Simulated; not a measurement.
An input and the part of its output that reports the observables at the nuclei.

The start is a refined structure from the COD.

```yaml
crystal:
  lattice:
    - [3.547, 2.0478614048, 5.5736666667]
    - [-3.547, 2.0478614048, 5.5736666667]
    - [0.0, -4.0957228096, 5.5736666667]
  atoms:
    - { symbol: Ba, position: [0.7881726667, 0.7881726667, 0.7881726667] }
    - { symbol: Ba, position: [0.2118273333, 0.2118273333, 0.2118273333] }
    - { symbol: Mg, position: [0.0, 0.0, 0.0] }
    - { symbol: B, position: [0.24255, 0.63535, 0.35685] }
    - { symbol: B, position: [0.35685, 0.24255, 0.63535] }
    - { symbol: B, position: [0.63535, 0.35685, 0.24255] }
    - { symbol: B, position: [0.75745, 0.36465, 0.64315] }
    - { symbol: B, position: [0.64315, 0.75745, 0.36465] }
    - { symbol: B, position: [0.36465, 0.64315, 0.75745] }
    - { symbol: O, position: [0.31355, 0.08385, 0.84245] }
    - { symbol: O, position: [0.84245, 0.31355, 0.08385] }
    - { symbol: O, position: [0.08385, 0.84245, 0.31355] }
    - { symbol: O, position: [0.68645, 0.91615, 0.15755] }
    - { symbol: O, position: [0.15755, 0.68645, 0.91615] }
    - { symbol: O, position: [0.91615, 0.15755, 0.68645] }
    - { symbol: O, position: [0.19636, 0.46326, 0.57456] }
    - { symbol: O, position: [0.57456, 0.19636, 0.46326] }
    - { symbol: O, position: [0.46326, 0.57456, 0.19636] }
    - { symbol: O, position: [0.80364, 0.53674, 0.42544] }
    - { symbol: O, position: [0.42544, 0.80364, 0.53674] }
    - { symbol: O, position: [0.53674, 0.42544, 0.80364] }
kpoints:
  mp_grid: { grid: [4, 4, 4] }
scf:
  occupations: { method: fermi_dirac, width: 0.02 }
hamiltonian:
  xc: pbe
  pseudopotentials: { kind: paw }
output:
  forces: true
  stress: true
  populations: true
  efg:
    quadrupole_moments_barn: { Ba: 0.236, Mg: 0.1994, B: 0.04059, O: -0.02558 }
    contact_densities: true
  write_density: true
  write_potential: true
  elf: true
  volumetric_format: npy
relax:
  f_tol: 0.02
  max_steps: 60
```

```sh
dft run input.yaml --threads 1 --pin off --max-ram 3072MiB --backend cpu --events-out ev --progress --plain --runs-dir out
```

The run relaxes the ions first, and the block belongs to the relaxed positions.

Of the output, the block on the nuclei alone is shown; the set-up, the SCF iterations, energies, forces and stress are cut. One atom of each set with nearly equal values is shown.

```
--- PAW observables at the nuclei: V_zz in 10²¹ V/m², potentials from the cell's mean, atoms counted from 1 ---
  atom   1  Ba V_zz =    +6.278784   η = 0.0000   by run symmetry: allowed   C_q = +35.8296 MHz
            electrostatic potential = -9621.574017 V   contact ρ = 2065456.029745 e/Å³
  atom   3  Mg V_zz =    -0.683311   η = 0.0000   by run symmetry: allowed   C_q = -3.2946 MHz
            electrostatic potential = -1103.090767 V   contact ρ = 7795.488001 e/Å³
  atom   4  B  V_zz =    +2.423792   η = 0.6762   by run symmetry: allowed   C_q = +2.3789 MHz
            electrostatic potential = -323.099435 V   contact ρ = 486.624522 e/Å³
  atom  10  O  V_zz =    -6.213511   η = 0.3489   by run symmetry: allowed   C_q = +3.8432 MHz
            electrostatic potential = -622.743009 V   contact ρ = 2155.430839 e/Å³
  atom  16  O  V_zz =    +7.798102   η = 0.4387   by run symmetry: allowed   C_q = -4.8233 MHz
            electrostatic potential = -621.210458 V   contact ρ = 2154.732137 e/Å³
```

The relaxation (8 steps) took 2.5 min of wall time (2.5 min of CPU time) and 0.7 GiB at its peak, on 1 thread of Intel Xeon Platinum 8488C (Sapphire Rapids) (x86_64; 48 cores open to the job, memory cap 3.0 GiB, no GPU), a shared host with a load of 0.8 a core.

Without spin–orbit coupling (the program notes it for Ba) the gradients can shift by some per cent, and by up to a factor of two, as the program warns.
